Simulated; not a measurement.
Crystal: MnAu.

```
CELL_PARAMETERS angstrom
3.18872 0.00000 0.00000
0.00000 3.18872 0.00000
0.00000 0.00000 3.30986
ATOMIC_POSITIONS crystal
Au 0.00000 0.00000 0.00000
Mn 0.50000 0.50000 0.50000
```

The cell comes from a database or a generator and needn't be the stable form of this composition.

Program: an electronic-structure code. Alike in all runs: level PBEsol; potentials or basis built-in PAW; cell as given; cutoff (eV) 420; smearing fermi-dirac 0.05 eV. Hardware: 2 threads of Arm Neoverse V1, with other jobs on the host.

**Question.** Order these runs on this cell by their wall time, lowest first.
A. task band structure; spin collinear, ferromagnetic start; k mesh 8 × 8 × 8; points for each segment of the path 14
B. task single point; spin collinear, ferromagnetic start; fixed moment (μB) 8.0; k mesh 7 × 7 × 7
C. task band structure; spin non-collinear, ferromagnetic start, SOC; k mesh 8 × 8 × 8; points for each segment of the path 14

**Answer.** B (3.5 s), A (9.4 s), C (120 s).

Caveats: the total moment is fixed, so each spin has its own Fermi level (some runs).
